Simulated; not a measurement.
# K2H6PbO6: do the settings matter for the field gradients?

This input was run with an electronic-structure code:

```yaml
crystal:
  lattice:
    - [3.3595838481, 1.9396566391, 4.4164468933]
    - [-3.3595838481, 1.9396566391, 4.4164468933]
    - [0.0, -3.8793132781, 4.4164468933]
  atoms:
    - { symbol: K, position: [0.714416, 0.714416, 0.714416] }
    - { symbol: K, position: [0.285584, 0.285584, 0.285584] }
    - { symbol: H, position: [0.202343, 0.646635, 0.743292] }
    - { symbol: H, position: [0.743292, 0.202343, 0.646635] }
    - { symbol: H, position: [0.646635, 0.743292, 0.202343] }
    - { symbol: H, position: [0.797657, 0.353365, 0.256708] }
    - { symbol: H, position: [0.256708, 0.797657, 0.353365] }
    - { symbol: H, position: [0.353365, 0.256708, 0.797657] }
    - { symbol: Pb, position: [0.0, 0.0, 0.0] }
    - { symbol: O, position: [0.211246, 0.823796, 0.683325] }
    - { symbol: O, position: [0.683325, 0.211246, 0.823796] }
    - { symbol: O, position: [0.823796, 0.683325, 0.211246] }
    - { symbol: O, position: [0.788754, 0.176204, 0.316675] }
    - { symbol: O, position: [0.316675, 0.788754, 0.176204] }
    - { symbol: O, position: [0.176204, 0.316675, 0.788754] }
kpoints:
  mp_grid: { grid: [2, 2, 2] }
scf:
  occupations: { method: fermi_dirac, width: 0.02 }
hamiltonian:
  xc: pbe
  pseudopotentials: { kind: paw }
output:
  forces: true
  stress: true
  populations: true
  efg:
    quadrupole_moments_barn: { K: 0.0603, H: 0.00285783, O: -0.02558 }
    contact_densities: true
```

```sh
dft run input.yaml --threads 1 --pin off --max-ram 2560MiB --backend cpu --events-out ev --progress --plain --runs-dir out
```

It converged. Of its output the block on the nuclei alone is shown, without the SCF iterations, energies, forces and stress (one atom of each set):

```
--- PAW observables at the nuclei: V_zz in 10²¹ V/m², potentials from the cell's mean, atoms counted from 1 ---
  atom   1  K  V_zz =    -0.463060   η = 0.0000   by run symmetry: allowed   C_q = -0.6752 MHz
            electrostatic potential = -2064.820654 V   contact ρ = 34766.685113 e/Å³
  atom   3  H  V_zz =    +3.424191   η = 0.0589   by run symmetry: allowed   C_q = +0.2366 MHz
            electrostatic potential = -37.819624 V   contact ρ = 2.918770 e/Å³
  atom   9  Pb V_zz =    -4.544026   η = 0.0000   by run symmetry: allowed
            electrostatic potential = -17472.812788 V   contact ρ = 16531486.963400 e/Å³
  atom  10  O  V_zz =   -11.047588   η = 0.7918   by run symmetry: allowed   C_q = +6.8332 MHz
            electrostatic potential = -619.788739 V   contact ρ = 2157.237231 e/Å³
```

Question: Can these gradients be trusted, and how do they compare with a run on standard settings?

Answer: Not as converged values. Against the standard input the change is `kpoints.mp_grid.grid`: [4, 4, 4] → [2, 2, 2]. A site carries the number of its first atom; V_zz in 10²¹ V/m².

```tsv
site	atom	V_zz standard	η standard	V_zz here	η here
K	1	-0.44	0.00	-0.46	0.00
H	3	3.43	0.06	3.42	0.06
Pb	9	-4.04	0.00	-4.54	0.00
O	10	-11.06	0.80	-11.05	0.79
```

The largest change of V_zz is on Pb, from -4.04 to -4.54. In per cent, |V_zz| changes by 0 on H, +13 on Pb, 0 on O (all sites that start above 0.5). SCF iterations: 7 and 7. In the changed run the k-mesh is coarser than the standard one, so its values aren't converged ones.

On the reference run: Spin–orbit coupling is left out, which by the program's warning shifts gradients at and beside heavy atoms such as Pb by some per cent, and by up to a factor of two.

Of two timed runs behind this (inputs of 15 atoms), the shorter needed 3.9 s of wall time and the longer 6.8 s, on one thread of Intel Xeon 6975P-C (Granite Rapids). The hosts were shared with other jobs. The program was a development build.
